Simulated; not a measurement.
# SiW$_{3}$: generalised stacking fault

These are results of DFT PBEsol, scalar-relativistic, plane waves, PAW, not measurements. Settings: plane waves to 420 eV, k-mesh 11×11×4 (Γ-centred), Gaussian smearing 0.15 eV. Spin–orbit coupling is left out, which can shift energies with elements as heavy as these. No spin polarisation. Energies are free energies at this smearing, counted from the undisturbed cell; pressure is positive in compression.

Zero of the scan (relaxed at this level; with this scan's settings it stands at 0.1 GPa; it needn't be the usual structure):

```
CELL_PARAMETERS angstrom
-2.57720 2.57720 -2.57720
-2.57720 -2.57720 2.57720
0.00000 10.30878 10.30878
ATOMIC_POSITIONS crystal
Si 0.50000 0.50000 0.18750
Si 0.00000 0.00000 0.43750
Si 0.50000 0.50000 0.68750
Si 0.00000 0.00000 0.93750
W 0.75000 0.25000 0.06250
W 0.25000 0.75000 0.31250
W 0.75000 0.25000 0.56250
W 0.25000 0.75000 0.81250
W 0.25000 0.75000 0.06250
W 0.75000 0.25000 0.31250
W 0.25000 0.75000 0.56250
W 0.75000 0.25000 0.81250
W 0.50000 0.50000 0.93750
W 0.00000 0.00000 0.18750
W 0.50000 0.50000 0.43750
W 0.00000 0.00000 0.68750
```

The cut lies on the cell's a–b face, a (0 1 1) plane (indices in the standard cell, whose axes needn't be the Cartesian ones shown) of area 18.79 Å², between layers 1.82 Å apart. Vector c is tilted by f times 1·a − 1·b (length 7.289 Å) with the atoms' Cartesian places fixed: one unrelaxed fault a cell. The cell is metallic on the mesh throughout.

**Question.** Over the sampled range (0.0000 to 0.5000), is the undisturbed cell the lowest point?

**Answer.** No: the energy is lower at f = 0.5000, -633 in γ (mJ/m²).

The scan:

| f | γ (mJ/m²) |
| --- | --- |
| 0.0000 | 0 |
| 0.1667 | 5678 |
| 0.3333 | 5649 |
| 0.5000 | -633 |

Cost: 4 runs of about 19 core-minutes in all, on Intel Xeon Platinum 8259CL (Skylake/Cascade Lake) (shared hosts).